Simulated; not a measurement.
The elements of this relaxed crystal are hidden behind letters.

```
lattice vectors (Å)
   2.0286    1.1712    6.6218
  -2.0286    1.1712    6.6218
   0.0000   -2.3425    6.6218
fractional positions
X 0.0003 0.0003 0.0003
Z 0.4999 0.4999 0.4999
Q 0.8753 0.8753 0.8753
Q 0.3745 0.3745 0.3745
```

Method: DFT PBE, scalar-relativistic, plane waves, PAW. Settings of the last relaxation (4-atom cell): 420 eV, 12×12×12 k points, Gaussian smearing of 0.02 eV, no spin polarisation.

- Space group: R3m (No. 160)
- Conventional cell: a = 4.057 Å, c = 19.865 Å
- Volume per atom: 23.60 Å³
- Density: 4.34 g/cm³
- Formation energy: −0.417 eV/atom
- Gap on the 12×12×12 mesh of the 4-atom cell: 0.68 eV

Energies are uncorrected and count from the elements' standard states at the same level.

Question: X is a p-block element of period 3, Z is a p-block element of period 4 and Q is a p-block element of period 4. Which elements are they?

Answer: X = Al, Z = Ga, Q = As, so the formula is AlGaAs2. Density times volume gives a mean mass of 4.34 × 23.60/1.6605 = 61.7 u per atom, and this set has 61.6 u. Al has 4 As at 2.48 Å; around Ga lie 4 As at 2.49 Å; As on its first site is surrounded by 1 Al at 2.48 Å and 3 Ga at 2.49 Å; 1 more site not described. Other sets within the hints have nearly the same mass, so mass alone doesn't settle it; this one was computed.

Kohn–Sham gaps at this level usually fall short of measured ones. A structure relaxed within its symmetry needn't be a true minimum.

Wall-clock times with 4 atoms in the input, where recorded: PBE single point, 3.3 s; PBE cell relaxation, 88 s. They ran on one thread of Intel Xeon Platinum 8559C (Emerald Rapids). Launch command: `dft run input.yaml --threads 1 --pin off --max-ram 2560MiB --backend cpu --events-out ev --progress --plain --runs-dir out`. Each time covers all that its run computed. The hosts were shared, and the program was a development build.
